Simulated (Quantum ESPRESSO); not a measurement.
# HgS (F-43m) in Quantum ESPRESSO: further runs

One crystal, HgS, is run at these levels: PBE; tasks: band structure.

All numbers are computed with Quantum ESPRESSO 7.5; they aren't measurements. Logs are shortened: lines on timing, memory, paths and dates and some standing lists are left out, and cuts for length are marked.

## (1) The structure

Symmetry: F-43m, No. 216, cubic system. Conventional cell: a = 5.852 Å, b = 5.852 Å, c = 5.852 Å, α = 90.00°, β = 90.00°, γ = 90.00°. Hg (site symmetry -43m) is surrounded by 4 S at 2.53 Å. S (site symmetry -43m) is surrounded by 4 Hg at 2.53 Å.

Measurements of this composition are mostly on another form, of space group No. 152.

## (2) Band structure, PBE

Input file pw.in:

```
&CONTROL
  calculation = 'scf'
  prefix = 'pwscf'
  outdir = './tmp'
  pseudo_dir = './pseudo'
  tprnfor = .true.
  tstress = .true.
  disk_io = 'low'
/
&SYSTEM
  ibrav = 0
  nat = 2
  ntyp = 2
  ecutwfc = 59
  nbnd = 20
  occupations = 'smearing'
  smearing = 'fd'
  degauss = 0.00367493
/
&ELECTRONS
  conv_thr = 4d-10
  electron_maxstep = 120
  mixing_beta = 0.5
/
ATOMIC_SPECIES
Hg   200.5920 80_Hg_20_1.9_2.5_pbe_n_v1.0.upf
S     32.0600 16_S_6_1.8_1.9_pbe_n_v1.0.upf
CELL_PARAMETERS angstrom
   0.0000000000    2.9258500000    2.9258500000
   2.9258500000    0.0000000000    2.9258500000
   2.9258500000    2.9258500000    0.0000000000
ATOMIC_POSITIONS crystal
Hg     0.0000000000    0.0000000000    0.0000000000
S      0.7500000000    0.7500000000    0.7500000000
K_POINTS automatic
8 8 8 0 0 0
```

Input file bands.in:

```
&CONTROL
  calculation = 'bands'
  prefix = 'pwscf'
  outdir = './tmp'
  pseudo_dir = './pseudo'
  disk_io = 'low'
  verbosity = 'high'
/
&SYSTEM
  ibrav = 0
  nat = 2
  ntyp = 2
  ecutwfc = 59
  nbnd = 20
  occupations = 'smearing'
  smearing = 'fd'
  degauss = 0.00367493
/
&ELECTRONS
  conv_thr = 1d-08
  electron_maxstep = 120
  mixing_beta = 0.5
  diago_full_acc = .true.
  startingwfc = 'random'
/
ATOMIC_SPECIES
Hg   200.5920 80_Hg_20_1.9_2.5_pbe_n_v1.0.upf
S     32.0600 16_S_6_1.8_1.9_pbe_n_v1.0.upf
CELL_PARAMETERS angstrom
   0.0000000000    2.9258500000    2.9258500000
   2.9258500000    0.0000000000    2.9258500000
   2.9258500000    2.9258500000    0.0000000000
ATOMIC_POSITIONS crystal
Hg     0.0000000000    0.0000000000    0.0000000000
S      0.7500000000    0.7500000000    0.7500000000
K_POINTS crystal
60
 0.0000000000  0.0000000000  0.0000000000 1
 0.0625000000  0.0000000000  0.0625000000 1
 0.1250000000  0.0000000000  0.1250000000 1
 0.1875000000  0.0000000000  0.1875000000 1
 0.2500000000  0.0000000000  0.2500000000 1
 0.3125000000  0.0000000000  0.3125000000 1
 0.3750000000  0.0000000000  0.3750000000 1
 0.4375000000  0.0000000000  0.4375000000 1
 0.5000000000  0.0000000000  0.5000000000 1
 0.5000000000  0.0625000000  0.5625000000 1
 0.5000000000  0.1250000000  0.6250000000 1
 0.5000000000  0.1875000000  0.6875000000 1
 0.5000000000  0.2500000000  0.7500000000 1
 0.4375000000  0.3125000000  0.7500000000 1
 0.3750000000  0.3750000000  0.7500000000 1
 0.3375000000  0.3375000000  0.6750000000 1
 0.3000000000  0.3000000000  0.6000000000 1
 0.2625000000  0.2625000000  0.5250000000 1
 0.2250000000  0.2250000000  0.4500000000 1
 0.1875000000  0.1875000000  0.3750000000 1
 0.1500000000  0.1500000000  0.3000000000 1
 0.1125000000  0.1125000000  0.2250000000 1
 0.0750000000  0.0750000000  0.1500000000 1
 0.0375000000  0.0375000000  0.0750000000 1
 0.0000000000  0.0000000000  0.0000000000 1
 0.0625000000  0.0625000000  0.0625000000 1
 0.1250000000  0.1250000000  0.1250000000 1
 0.1875000000  0.1875000000  0.1875000000 1
 0.2500000000  0.2500000000  0.2500000000 1
 0.3125000000  0.3125000000  0.3125000000 1
 0.3750000000  0.3750000000  0.3750000000 1
 0.4375000000  0.4375000000  0.4375000000 1
 0.5000000000  0.5000000000  0.5000000000 1
 0.5250000000  0.4500000000  0.5250000000 1
 0.5500000000  0.4000000000  0.5500000000 1
 0.5750000000  0.3500000000  0.5750000000 1
 0.6000000000  0.3000000000  0.6000000000 1
 0.6250000000  0.2500000000  0.6250000000 1
 0.5833333333  0.2500000000  0.6666666667 1
 0.5416666667  0.2500000000  0.7083333333 1
 0.5000000000  0.2500000000  0.7500000000 1
 0.5000000000  0.2857142857  0.7142857143 1
 0.5000000000  0.3214285714  0.6785714286 1
 0.5000000000  0.3571428571  0.6428571429 1
 0.5000000000  0.3928571429  0.6071428571 1
 0.5000000000  0.4285714286  0.5714285714 1
 0.5000000000  0.4642857143  0.5357142857 1
 0.5000000000  0.5000000000  0.5000000000 1
 0.4821428571  0.4821428571  0.5357142857 1
 0.4642857143  0.4642857143  0.5714285714 1
 0.4464285714  0.4464285714  0.6071428571 1
 0.4285714286  0.4285714286  0.6428571429 1
 0.4107142857  0.4107142857  0.6785714286 1
 0.3928571429  0.3928571429  0.7142857143 1
 0.3750000000  0.3750000000  0.7500000000 1
 0.6250000000  0.2500000000  0.6250000000 1
 0.5937500000  0.1875000000  0.5937500000 1
 0.5625000000  0.1250000000  0.5625000000 1
 0.5312500000  0.0625000000  0.5312500000 1
 0.5000000000  0.0000000000  0.5000000000 1
```

Potentials or basis: SPMS 1.0 PBE.

The run is started by

```bash
$ OMP_NUM_THREADS=1 pw.x -in pw.in > pw.out
$ OMP_NUM_THREADS=1 pw.x -in bands.in > bands.out
```

pw.out:

```text
This program is part of the open-source Quantum ESPRESSO suite
     for quantum simulation of materials; please cite
         "P. Giannozzi et al., J. Phys.:Condens. Matter 21 395502 (2009);
         "P. Giannozzi et al., J. Phys.:Condens. Matter 29 465901 (2017);
         "P. Giannozzi et al., J. Chem. Phys. 152 154105 (2020);
     in publications or presentations arising from this work. More details at

     Message from routine setup:
     using ibrav=0 with symmetry is DISCOURAGED, use correct ibrav instead

     G-vector sticks info
     --------------------
     sticks:   dense  smooth     PW     G-vecs:    dense   smooth      PW
     Sum        1003    1003    301                20539    20539    3383

     Using Slab Decomposition

     bravais-lattice index     =            0
     lattice parameter (alat)  =       7.8193  a.u.
     unit-cell volume          =     338.0514 (a.u.)^3
     number of atoms/cell      =            2
     number of atomic types    =            2
     number of electrons       =        26.00
     number of Kohn-Sham states=           20
     kinetic-energy cutoff     =      59.0000  Ry
     charge density cutoff     =     236.0000  Ry
     scf convergence threshold =      4.0E-10
     mixing beta               =       0.5000
     number of iterations used =            8  plain     mixing
     Exchange-correlation= PBE
                           (   1   4   3   4   0   0   0)

     celldm(1)=   7.819265  celldm(2)=   0.000000  celldm(3)=   0.000000
     celldm(4)=   0.000000  celldm(5)=   0.000000  celldm(6)=   0.000000

     crystal axes: (cart. coord. in units of alat)
               a(1) = (   0.000000   0.707107   0.707107 )
               a(2) = (   0.707107   0.000000   0.707107 )
               a(3) = (   0.707107   0.707107   0.000000 )

     reciprocal axes: (cart. coord. in units 2 pi/alat)
               b(1) = ( -0.707107  0.707107  0.707107 )
               b(2) = (  0.707107 -0.707107  0.707107 )
               b(3) = (  0.707107  0.707107 -0.707107 )

     PseudoPot. # 1 for Hg read from file:
     80_Hg_20_1.9_2.5_pbe_n_v1.0.upf
     Pseudo is Norm-conserving + core correction, Zval = 20.0
     Generated using ONCVPSP code by D. R. Hamann
     Using radial grid of 1256 points,  7 beta functions with:
                l(1) =   0
                l(2) =   0
                l(3) =   1
                l(4) =   1
                l(5) =   2
                l(6) =   2
                l(7) =   3

     PseudoPot. # 2 for S  read from file:
     16_S_6_1.8_1.9_pbe_n_v1.0.upf
     Pseudo is Norm-conserving + core correction, Zval =  6.0
     Generated using ONCVPSP code by D. R. Hamann
     Using radial grid of 1148 points,  6 beta functions with:
                l(1) =   0
                l(2) =   0
                l(3) =   1
                l(4) =   1
                l(5) =   2
                l(6) =   2

     atomic species   valence    mass     pseudopotential
     Hg               20.00   200.59200     Hg( 1.00)
     S                 6.00    32.06000     S ( 1.00)

     24 Sym. Ops. (no inversion) found

   Cartesian axes

     site n.     atom                  positions (alat units)
         1        Hg     tau(   1) = (   0.0000000   0.0000000   0.0000000  )
         2        S      tau(   2) = (   1.0606602   1.0606602   1.0606602  )

     number of k points=    29  Fermi-Dirac smearing, width (Ry)=  0.0037
                       cart. coord. in units 2pi/alat
        k(    1) = (   0.0000000   0.0000000   0.0000000), wk =   0.0039062
        k(    2) = (   0.0883883   0.0883883  -0.0883883), wk =   0.0312500
        k(    3) = (   0.1767767   0.1767767  -0.1767767), wk =   0.0312500
        k(    4) = (   0.2651650   0.2651650  -0.2651650), wk =   0.0312500
        k(    5) = (  -0.3535534  -0.3535534   0.3535534), wk =   0.0156250
        k(    6) = (   0.1767767   0.0000000   0.0000000), wk =   0.0234375
[... 21 lines left out ...]
        k(   28) = (  -0.7071068   0.1767767  -0.0000000), wk =   0.0468750
        k(   29) = (  -0.7071068   0.3535534   0.0000000), wk =   0.0234375

     Dense  grid:    20539 G-vectors     FFT dimensions: (  40,  40,  40)

     Initial potential from superposition of free atoms

     starting charge      25.9999, renormalised to      26.0000
     Starting wfcs are   14 randomized atomic wfcs +    6 random wfcs

     Self-consistent Calculation

     iteration #  1     ecut=    59.00 Ry     beta= 0.50
     Davidson diagonalization with overlap
     ethr =  1.00E-02,  avg # of iterations =  5.6

     Threshold (ethr) on eigenvalues was too large:
     Diagonalizing with lowered threshold

     Davidson diagonalization with overlap
     ethr =  4.03E-04,  avg # of iterations =  2.4

     total energy              =    -348.82188821 Ry
     estimated scf accuracy    <       0.10479643 Ry

     iteration #  2     ecut=    59.00 Ry     beta= 0.50
     Davidson diagonalization with overlap
     ethr =  4.03E-04,  avg # of iterations =  2.2
[... 43 lines left out ...]
     total energy              =    -348.85416208 Ry
     estimated scf accuracy    <          2.1E-09 Ry

     iteration #  9     ecut=    59.00 Ry     beta= 0.50
     Davidson diagonalization with overlap
     ethr =  7.99E-12,  avg # of iterations =  2.0

     End of self-consistent calculation

          k = 0.0000 0.0000 0.0000 (  2637 PWs)   bands (ev):

  -105.9755 -54.3061 -54.3061 -54.3061  -4.8207   1.3700   1.3700   1.3700
     2.2838   2.2838   8.0107   8.4616   8.4616   8.4616  14.4663  14.4663
    14.4663  18.4230  19.9175  19.9175

          k = 0.0884 0.0884-0.0884 (  2616 PWs)   bands (ev):

  -105.9754 -54.3062 -54.3061 -54.3061  -4.7444   1.3964   1.4071   1.4071
     2.2812   2.2812   6.9639   8.3099   8.3099   9.2563  14.0785  14.6720
    14.6720  19.3281  19.3281  19.3344
[... 13 lines left out ...]
          k =-0.3536-0.3536 0.3536 (  2536 PWs)   bands (ev):

  -105.9754 -54.3069 -54.3062 -54.3062  -4.2756   1.5760   1.5760   2.3546
     2.3546   2.6895   2.9454   7.4846   7.4846  10.0640  15.2086  15.2086
    15.3904  18.6187  20.3561  20.3561

          k = 0.1768 0.0000 0.0000 (  2621 PWs)   bands (ev):

  -105.9754 -54.3062 -54.3061 -54.3061  -4.7189   1.3607   1.4425   1.4425
     2.2517   2.3067   6.9235   8.0709   8.0709   9.6339  13.6324  14.9186
    14.9186  18.3657  19.8595  19.8885

          k = 0.2652 0.0884-0.0884 (  2604 PWs)   bands (ev):

  -105.9754 -54.3064 -54.3062 -54.3062  -4.5669   1.4106   1.5312   1.5474
     2.2379   2.3290   5.8944   7.6769   7.7178  10.3006  13.3616  15.1719
    15.3843  17.9240  19.6605  20.4976
[... 19 lines left out ...]
          k =-0.0884-0.2652 0.2652 (  2592 PWs)   bands (ev):

  -105.9754 -54.3066 -54.3063 -54.3062  -4.4374   1.5395   1.5487   1.6852
     2.2573   2.3503   4.9800   7.0558   7.8846  10.5149  14.1475  14.8943
    15.2163  18.5347  19.7131  20.1997

          k = 0.0000-0.1768 0.1768 (  2605 PWs)   bands (ev):

  -105.9754 -54.3063 -54.3062 -54.3061  -4.6302   1.4357   1.4506   1.4971
     2.2544   2.3095   6.2070   7.6466   8.2296   9.9338  13.8006  14.8584
    14.9769  18.5728  19.2620  20.3717

          k = 0.3536 0.0000 0.0000 (  2610 PWs)   bands (ev):

  -105.9754 -54.3065 -54.3062 -54.3062  -4.4660   1.3856   1.6401   1.6401
     2.2081   2.3626   5.6601   7.2274   7.2274  10.9076  12.5514  16.0572
    16.0572  16.9189  19.8177  22.2067

          k = 0.4419 0.0884-0.0884 (  2590 PWs)   bands (ev):

  -105.9754 -54.3067 -54.3063 -54.3063  -4.3084   1.4806   1.7443   1.7813
     2.2828   2.3890   4.7715   6.7188   6.8697  11.3551  12.6286  15.8024
    16.5333  17.7337  19.9745  22.2374
[... 7 lines left out ...]
          k =-0.0884-0.4419 0.4419 (  2582 PWs)   bands (ev):

  -105.9754 -54.3068 -54.3065 -54.3063  -4.1755   1.6246   1.7476   2.2075
     2.3161   2.6257   3.5131   5.8563   7.0543  11.5331  13.8722  15.7030
    16.0983  18.6082  19.5564  21.4693

          k = 0.0000-0.3536 0.3536 (  2582 PWs)   bands (ev):

  -105.9754 -54.3067 -54.3065 -54.3062  -4.2801   1.6141   1.6498   1.9606
     2.2595   2.4054   4.3178   6.1031   7.5016  11.2765  14.2992  14.6925
    15.6725  18.6835  20.3199  21.1080

          k = 0.5303-0.0000 0.0000 (  2586 PWs)   bands (ev):

  -105.9754 -54.3068 -54.3064 -54.3064  -4.2040   1.4699   1.8825   1.8825
     2.3550   2.4194   4.3996   6.4484   6.4484  11.5987  12.0036  16.6848
    17.5765  17.5765  19.7455  22.7525

          k =-0.0884-0.6187 0.6187 (  2580 PWs)   bands (ev):

  -105.9754 -54.3069 -54.3065 -54.3064  -4.1213   1.5454   1.9388   1.9675
     2.4170   2.6526   3.7586   6.0046   6.3252  11.7360  12.3350  16.5881
    17.6945  18.2959  20.2235  21.4722

          k = 0.0000-0.5303 0.5303 (  2586 PWs)   bands (ev):

  -105.9754 -54.3068 -54.3066 -54.3064  -4.1102   1.6203   1.8858   2.0828
     2.3621   2.9215   3.3557   5.5881   6.5753  11.7942  13.1754  16.5892
    16.9655  17.6291  20.0742  21.8295

          k =-0.7071 0.0000 0.0000 (  2586 PWs)   bands (ev):

  -105.9754 -54.3069 -54.3064 -54.3064  -4.0933   1.5030   2.0023   2.0023
     2.4431   2.7148   3.6015   6.1282   6.1282  11.6895  11.8983  16.9749
    18.7106  18.7106  19.7152  21.2706

          k = 0.3536 0.1768 0.0000 (  2585 PWs)   bands (ev):

  -105.9754 -54.3066 -54.3063 -54.3062  -4.4116   1.4878   1.6197   1.6910
     2.2434   2.3654   5.1447   6.8146   7.5307  10.9672  13.2766  15.0883
    15.9244  17.9136  19.9892  21.5612

          k =-0.2652-0.4419 0.6187 (  2583 PWs)   bands (ev):

  -105.9754 -54.3068 -54.3064 -54.3063  -4.2528   1.6061   1.6768   1.9759
     2.3284   2.4258   4.0996   6.2973   7.1709  11.3563  13.8808  14.7994
    16.3292  18.4850  20.6169  20.9625
[... 13 lines left out ...]
          k =-0.0884-0.4419 0.6187 (  2587 PWs)   bands (ev):

  -105.9754 -54.3068 -54.3066 -54.3064  -4.1218   1.6606   1.8264   2.0993
     2.3202   2.8374   3.4824   5.7217   6.4551  11.9864  13.4327  15.4703
    16.9807  18.2768  20.5618  21.1836

          k = 0.0000-0.3536 0.5303 (  2578 PWs)   bands (ev):

  -105.9754 -54.3067 -54.3066 -54.3063  -4.1490   1.6770   1.7595   2.1738
     2.2768   2.6646   3.6532   5.6623   6.7447  11.9129  13.9177  14.8676
    16.9921  18.1569  19.9373  21.8026

          k =-0.7071 0.1768-0.0000 (  2580 PWs)   bands (ev):

  -105.9754 -54.3069 -54.3065 -54.3064  -4.0941   1.6005   1.9214   2.0312
     2.3852   2.8906   3.4532   5.8839   6.1343  11.9705  12.5805  16.6613
    16.9195  18.8935  20.5803  21.2092

          k =-0.7071 0.3536 0.0000 (  2580 PWs)   bands (ev):

  -105.9754 -54.3067 -54.3066 -54.3064  -4.0949   1.7101   1.8603   2.1541
     2.2229   3.0604   3.3071   5.6410   6.1392  12.2788  13.7677  15.2197
    16.3411  19.0796  21.0904  21.2325

     the Fermi energy is     8.5191 ev

!    total energy              =    -348.85416208 Ry
     estimated scf accuracy    <          3.0E-10 Ry
     smearing contrib. (-TS)   =      -0.00004551 Ry
     internal energy E=F+TS    =    -348.85411658 Ry

     The total energy is F=E-TS. E is the sum of the following terms:
     one-electron contribution =    -195.32342856 Ry
     hartree contribution      =     102.52088097 Ry
     xc contribution           =     -57.87444600 Ry
     ewald contribution        =    -198.17712299 Ry

     convergence has been achieved in   9 iterations

     Forces acting on atoms (cartesian axes, Ry/au):

     atom    1 type  1   force =    -0.00000000   -0.00000000   -0.00000000
     atom    2 type  2   force =     0.00000000    0.00000000    0.00000000

     Total force =     0.000000     Total SCF correction =     0.000000

     Computing stress (Cartesian axis) and pressure

          total   stress  (Ry/bohr**3)                   (kbar)     P=       41.34
   0.00028104   0.00000000   0.00000000           41.34        0.00        0.00
  -0.00000000   0.00028104   0.00000000           -0.00       41.34        0.00
   0.00000000   0.00000000   0.00028104            0.00        0.00       41.34

=------------------------------------------------------------------------------=
   JOB DONE.
=------------------------------------------------------------------------------=
```

It took 56 s on 1 thread of Arm Neoverse V2, shared host; peak memory 0.1 GiB.

What came out:

| Item | Value |
| --- | --- |
| Free energy | -4746.4027 eV |
| Pressure | 4.1 GPa |
| Band gap on the k mesh | none (metal or under the smearing width) |

Levels at the corners of the path, in eV from the Fermi level:
```
point  band 9  band 10  band 11  band 12  band 13  band 14  band 15  band 16  band 17  band 18
    Γ   -6.24    -6.24    -0.51    -0.06    -0.06    -0.06     5.95     5.95     5.95     9.90
    X   -6.08    -5.80    -4.92    -2.39    -2.39     3.17     3.38     8.46    10.19    10.19
    W   -6.30    -5.46    -5.21    -2.88    -2.38     3.76     5.25     6.70     7.82    10.56
    K   -6.16    -5.60    -5.16    -2.93    -1.94     3.28     4.66     8.07     8.45     9.11
    Γ   -6.24    -6.24    -0.51    -0.06    -0.06    -0.06     5.95     5.95     5.95     9.90
    L   -6.16    -5.83    -5.57    -1.03    -1.03     1.54     6.69     6.69     6.87    10.10
    U   -6.16    -5.60    -5.16    -2.93    -1.94     3.28     4.66     8.07     8.45     9.11
    W   -6.30    -5.46    -5.21    -2.88    -2.38     3.76     5.25     6.70     7.82    10.56
    L   -6.16    -5.83    -5.57    -1.03    -1.03     1.54     6.69     6.69     6.87    10.10
    K   -6.16    -5.60    -5.16    -2.93    -1.94     3.28     4.66     8.07     8.45     9.11
    U   -6.16    -5.60    -5.16    -2.93    -1.94     3.28     4.66     8.07     8.45     9.11
    X   -6.08    -5.80    -4.92    -2.39    -2.39     3.17     3.38     8.46    10.19    10.19
```

Caveat: spin-orbit coupling is left out, which moves the levels of the heavy elements.

## (3) Band structure, PBE

Changes to pw.in since step 2:

```diff
@@ -13,3 +13,4 @@
   ntyp = 2
-  ecutwfc = 59
+  ecutwfc = 60
+  ecutrho = 440
   nbnd = 20
@@ -25,4 +26,4 @@
 ATOMIC_SPECIES
-Hg   200.5920 80_Hg_20_1.9_2.5_pbe_n_v1.0.upf
-S     32.0600 16_S_6_1.8_1.9_pbe_n_v1.0.upf
+Hg   200.5920 Hg_ONCV_PBE-1.0.oncvpsp.upf
+S     32.0600 s_pbe_v1.4.uspp.F.UPF
 CELL_PARAMETERS angstrom
```

Changes to bands.in since step 2:

```diff
@@ -12,3 +12,4 @@
   ntyp = 2
-  ecutwfc = 59
+  ecutwfc = 60
+  ecutrho = 440
   nbnd = 20
@@ -26,4 +27,4 @@
 ATOMIC_SPECIES
-Hg   200.5920 80_Hg_20_1.9_2.5_pbe_n_v1.0.upf
-S     32.0600 16_S_6_1.8_1.9_pbe_n_v1.0.upf
+Hg   200.5920 Hg_ONCV_PBE-1.0.oncvpsp.upf
+S     32.0600 s_pbe_v1.4.uspp.F.UPF
 CELL_PARAMETERS angstrom
```

Potentials or basis: SSSP 1.3 efficiency PBE.

The run is started by

```bash
$ OMP_NUM_THREADS=1 pw.x -in pw.in > pw.out
$ OMP_NUM_THREADS=1 pw.x -in bands.in > bands.out
```

Run time: 90 s. Hardware: 1 thread of Arm Neoverse V2, shared host; peak memory 0.27 GiB.

The run converged. Its results:

- Free energy: -4547.8033 eV
- Pressure: 4.0 GPa
- Band gap on the k mesh: none (metal or under the smearing width)

Levels at the corners of the path, in eV from the Fermi level:
| point | band 9 | band 10 | band 11 | band 12 | band 13 | band 14 | band 15 | band 16 | band 17 | band 18 |
| --- | --- | --- | --- | --- | --- | --- | --- | --- | --- | --- |
| Γ | -6.24 | -6.24 | -0.51 | -0.06 | -0.06 | -0.06 | 5.95 | 5.95 | 5.95 | 9.90 |
| X | -6.08 | -5.81 | -4.92 | -2.39 | -2.39 | 3.17 | 3.38 | 8.46 | 10.19 | 10.19 |
| W | -6.30 | -5.46 | -5.21 | -2.88 | -2.38 | 3.76 | 5.25 | 6.70 | 7.82 | 10.56 |
| K | -6.16 | -5.60 | -5.16 | -2.93 | -1.94 | 3.28 | 4.66 | 8.07 | 8.45 | 9.11 |
| Γ | -6.24 | -6.24 | -0.51 | -0.06 | -0.06 | -0.06 | 5.95 | 5.95 | 5.95 | 9.90 |
| L | -6.17 | -5.83 | -5.57 | -1.03 | -1.03 | 1.55 | 6.69 | 6.69 | 6.87 | 10.10 |
| U | -6.16 | -5.60 | -5.16 | -2.93 | -1.94 | 3.28 | 4.66 | 8.07 | 8.45 | 9.11 |
| W | -6.30 | -5.46 | -5.21 | -2.88 | -2.38 | 3.76 | 5.25 | 6.70 | 7.82 | 10.56 |
| L | -6.17 | -5.83 | -5.57 | -1.03 | -1.03 | 1.55 | 6.69 | 6.69 | 6.87 | 10.10 |
| K | -6.16 | -5.60 | -5.16 | -2.93 | -1.94 | 3.28 | 4.66 | 8.07 | 8.45 | 9.11 |
| U | -6.16 | -5.60 | -5.16 | -2.93 | -1.94 | 3.28 | 4.66 | 8.07 | 8.45 | 9.11 |
| X | -6.08 | -5.81 | -4.92 | -2.39 | -2.39 | 3.17 | 3.38 | 8.46 | 10.19 | 10.19 |

Caveat: spin-orbit coupling is left out, which moves the levels of the heavy elements.
